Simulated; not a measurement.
**CrSe2: band structure with PBEsol+U**

The system is CrSe2.

```
Se Cr
1.0
     3.52807    0.00000    0.00000
    -1.76403    3.05539    0.00000
     0.00000    0.00000   11.54605
Se Cr
4 2
Cartesian
  0.0000 2.0369 1.4268
  0.0000 2.0369 7.1998
  1.7640 1.0185 4.3462
  1.7640 1.0185 10.1193
  0.0000 0.0000 0.0000
  0.0000 0.0000 5.7730
```

The cell comes from a database or a generator and needn't be the stable form of this composition.

The cell isn't the ideal one: another cell of the same crystal, with 6 atoms.

```yaml
Program: an electronic-structure code
Task: band structure
Functional: PBEsol
Potentials_or_basis: built-in PAW
Cutoff: "420 eV (not typed: the program's choice for these potentials)"
k_mesh: 9 × 9 × 3
Occupations: fermi-dirac, width 0.05 eV
Spin: collinear spin, antiferromagnetic start
Starting_moments: "[0.0, 0.0, 0.0, 0.0, 3.0, -3.0] μB"
Hubbard_terms: Cr d U = 4 eV
Path: "[[\"G\", \"M\", \"K\", \"G\", \"A\", \"L\", \"H\", \"A\"], [\"L\", \"M\"], [\"K\", \"H\"]]"
Points_for_each_segment_of_the_path: 14
Hubbard_projectors: ortho-atomic (the default)
Double_counting: fll (the default)
```

```json
{"Pressure": "2.1 GPa", "Largest force": "0.401 eV/Å", "Band gap on the k mesh": "none (metal or under the smearing width)", "Net moment": "0.00 μB per cell", "Absolute moment": "8.46 μB per cell", "Site moments": "Se -0.28, +0.28; Cr +3.06, -3.06 μB"}
```

Forces in eV/Å, atoms in the order of the input:
```
Se   0.000  0.000  0.401
Se   0.000  0.000  0.401
Se   0.000  0.000 -0.401
Se   0.000  0.000 -0.401
Cr   0.000  0.000  0.000
Cr   0.000  0.000  0.000
```

Stress tensor (GPa, compression positive):
```
2.93 0.00 0.00
0.00 2.93 0.00
0.00 0.00 0.36
```

Levels at the corners of the path, in eV from the Fermi level:
Spin up:
| point | band 43 | band 44 | band 45 | band 46 | band 47 | band 48 | band 49 | band 50 | band 51 | band 52 |
| --- | --- | --- | --- | --- | --- | --- | --- | --- | --- | --- |
| Γ | 0.66 | 0.66 | 1.06 | 1.06 | 1.08 | 3.10 | 3.10 | 3.64 | 3.64 | 4.07 |
| M | -1.29 | -1.21 | -1.18 | -0.76 | -0.62 | 2.44 | 2.74 | 3.06 | 4.37 | 4.62 |
| K | -1.95 | -1.39 | -1.39 | -0.88 | -0.88 | 2.05 | 2.05 | 4.21 | 4.49 | 4.49 |
| Γ | 0.66 | 0.66 | 1.06 | 1.06 | 1.08 | 3.10 | 3.10 | 3.64 | 3.64 | 4.07 |
| A | 0.08 | 0.69 | 0.69 | 1.02 | 1.02 | 3.12 | 3.12 | 3.64 | 3.64 | 4.13 |
| L | -1.35 | -1.05 | -1.00 | -0.95 | -0.82 | 2.54 | 2.76 | 3.05 | 4.34 | 4.58 |
| H | -2.09 | -1.66 | -1.66 | -0.72 | -0.72 | 1.99 | 1.99 | 4.23 | 4.38 | 4.38 |
| A | 0.08 | 0.69 | 0.69 | 1.02 | 1.02 | 3.12 | 3.12 | 3.64 | 3.64 | 4.13 |
| L | -1.35 | -1.05 | -1.00 | -0.95 | -0.82 | 2.54 | 2.76 | 3.05 | 4.34 | 4.58 |
| M | -1.29 | -1.21 | -1.18 | -0.76 | -0.62 | 2.44 | 2.74 | 3.06 | 4.37 | 4.62 |
| K | -1.95 | -1.39 | -1.39 | -0.88 | -0.88 | 2.05 | 2.05 | 4.21 | 4.49 | 4.49 |
| H | -2.09 | -1.66 | -1.66 | -0.72 | -0.72 | 1.99 | 1.99 | 4.23 | 4.38 | 4.38 |
Spin down:
| point | band 44 | band 45 | band 46 | band 47 | band 48 | band 49 | band 50 | band 51 |
| --- | --- | --- | --- | --- | --- | --- | --- | --- |
| Γ | 0.66 | 1.06 | 1.06 | 1.08 | 3.10 | 3.10 | 3.64 | 3.64 |
| M | -1.21 | -1.18 | -0.76 | -0.62 | 2.44 | 2.74 | 3.06 | 4.37 |
| K | -1.39 | -1.39 | -0.88 | -0.88 | 2.05 | 2.05 | 4.21 | 4.49 |
| Γ | 0.66 | 1.06 | 1.06 | 1.08 | 3.10 | 3.10 | 3.64 | 3.64 |
| A | 0.69 | 0.69 | 1.02 | 1.02 | 3.12 | 3.12 | 3.64 | 3.64 |
| L | -1.05 | -1.00 | -0.95 | -0.82 | 2.54 | 2.76 | 3.05 | 4.34 |
| H | -1.66 | -1.66 | -0.72 | -0.72 | 1.99 | 1.99 | 4.23 | 4.38 |
| A | 0.69 | 0.69 | 1.02 | 1.02 | 3.12 | 3.12 | 3.64 | 3.64 |
| L | -1.05 | -1.00 | -0.95 | -0.82 | 2.54 | 2.76 | 3.05 | 4.34 |
| M | -1.21 | -1.18 | -0.76 | -0.62 | 2.44 | 2.74 | 3.06 | 4.37 |
| K | -1.39 | -1.39 | -0.88 | -0.88 | 2.05 | 2.05 | 4.21 | 4.49 |
| H | -1.66 | -1.66 | -0.72 | -0.72 | 1.99 | 1.99 | 4.23 | 4.38 |

Eigenvalues of the final occupation matrices:
| site | spin | trace | eigenvalues |
| --- | --- | --- | --- |
| site 1 | 1 | 4.15 | 0.62 0.62 0.97 0.97 0.97 |
| site 1 | 2 | 0.70 | 0.06 0.06 0.06 0.26 0.26 |
| site 2 | 1 | 0.70 | 0.06 0.06 0.06 0.26 0.26 |
| site 2 | 2 | 4.15 | 0.62 0.62 0.97 0.97 0.97 |

It took 30 s on 2 threads of Arm Neoverse V2, on a shared host, peak memory 1.4 GiB.

Caveat: the magnetic or orbital state may not be the lowest; this functional lacks dispersion, which binds the layers, so the pressure and a relaxed spacing across them are unreliable; the PAW data sets come from PBE, with cores solved anew for the run's functional, which leaves a small shift of forces and pressure. The state reached can hang on the start; a lower one may exist.
